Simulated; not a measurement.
**TiS under changes of volume**

One of the cells (14.870 Å³/atom); the others are scaled copies at fixed shape and fractional positions:

```
Ti S
1.0
     3.26717    0.00000    0.00000
    -1.63359    2.82945    0.00000
     0.00000    0.00000    3.21706
Ti S
1 1
Direct
  0.66667 0.33333 0.00000
  0.00000 0.00000 0.50000
```

The cell comes from a database or a generator and needn't be the stable form of this composition.

```yaml
Program: an electronic-structure code
Functional: HSE06
Potentials_or_basis: built-in PAW
Cutoff: "420 eV (not typed: the program's choice for these potentials)"
k_mesh: 6 × 6 × 6
Occupations: fermi-dirac, width 0.05 eV
Spin: no spin polarisation
```

| volume (Å³/atom) | energy over the lowest point (meV/atom) | pressure (GPa) |
| --- | --- | --- |
| 13.978 | 8.77 | 6.1 |
| 14.275 | ? | ? |
| 14.572 | 0.00 | -1.1 |
| 14.870 | 4.89 | -4.1 |
| 15.167 | 15.10 | -6.8 |
| 15.465 | 30.09 | -9.3 |
| 15.762 | 49.34 | -11.4 |

Task: What does the run at 14.275 Å³/atom give?

Result: Energy over the lowest point 1.06 meV/atom; pressure 2.3 GPa.

Worked out: A Birch-Murnaghan fit of order 3 (a polynomial in V^(-2/3)) to the other rows has its minimum at 14.47 Å³/atom with B0 = V·E''(V) = 162 GPa and B' = 4.4 at fixed shape and positions, which overstates the stiffness. It gives 1.07 meV/atom at 14.275 Å³/atom, against the run's 1.06, and -dE/dV = 2.3 GPa, against 2.3.

Energies are extrapolated to zero smearing.

Caveats: all runs use coarse meshes; the PAW data sets come from PBE, with cores solved anew for the run's functional, which leaves a small shift of forces and pressure; the thresholds are loose for stress.

Cost: 7 timed runs behind this (HSE06 single point; inputs of 2 atoms) needed 13 to 24 s of wall time each (median 16 s), on one NVIDIA H100 GPU, with 2 threads of AMD EPYC 7R13 (Zen 3). The hosts were shared with other jobs. The program was a development build.
